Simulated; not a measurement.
# How Nb stores the work of compression

These are results of DFT PBEsol, scalar-relativistic, plane waves, PAW, not measurements. (420 eV cutoff, 18×18×18 k-mesh, Gaussian smearing of 0.10 eV, no spin polarisation)

Reference structure (relaxed):

```xyz
1
Lattice="-1.6361 1.6361 1.6361 1.6361 -1.6361 1.6361 1.6361 1.6361 -1.6361" Properties=species:S:1:pos:R:3 pbc="T T T"
Nb    0.0000    0.0000    0.0000
```

Cell and atoms were relaxed at each target pressure within the start's symmetry (Im-3m), at zero temperature; other phases can be more stable under pressure. H = E + PV with P the target; E is the free energy at the smearing used, whose derivative the pressure is, per atom and counted from zero pressure. The mesh named is that at zero pressure; some other pressures ran on another.

```tsv
P (GPa)	V (Å³/atom)	E − E0 (meV)	H − H0 (meV)
0	17.517	0.0	0.0
3	17.246	2.5	325.4
8	16.811	17.2	856.6
15	16.279	55.2	1579.2
30	15.344	184.4	3057.6
60	14.032	552.4	5807.2
```

Thermodynamics gives dH/dP = V along a relaxed path. Integrate V over P by the trapezoid rule and compare with the computed enthalpies.

With 1 eV/Å³ = 160.22 GPa, each step adds the mean volume times ΔP / 160.22:
```csv
P (GPa),∫V dP (meV),H − H0 (meV),difference (meV)
3,325.5,325.4,0.0
8,856.9,856.6,0.3
15,1579.7,1579.2,0.5
30,3060.0,3057.6,2.5
60,5810.3,5807.2,3.1
```

V(P) curves upward, so the trapezoid rule runs high; integrating a smooth curve through the same points puts that excess at about 10.9 meV at 60 GPa, against the 3.1 meV found. What is left comes from the shape of V(P) between points this far apart, and from the mesh, the smearing and the stress tolerance.

At 60 GPa, how much of the enthalpy change is stored energy and how much is the PV term?

E rises by 552 meV/atom and PV is 60 × 14.032 / 160.22 = 5255 meV/atom, so PV makes 90 % of ΔH. So between rival structures at high pressure a small difference in volume can outweigh the difference in energy: 1 % of this volume is worth 52.5 meV/atom at this pressure.

What bulk modulus do the lowest pressures give?

From the pressures that the runs reached, -3.06 GPa (17.833 Å³) and 2.93 GPa (17.246 Å³), B = −ΔP/Δln V = 5.99 / 0.0334 = 179 GPa, a mean over that range.

Run times: 7 of the runs behind this took 14 to 18 s of wall time each (median 15 s), on one thread of AMD EPYC 7R43 (Zen 3), where recorded. For example: PBEsol cell relaxation, 15 s. Some hosts were shared with other jobs. The program was a development build.
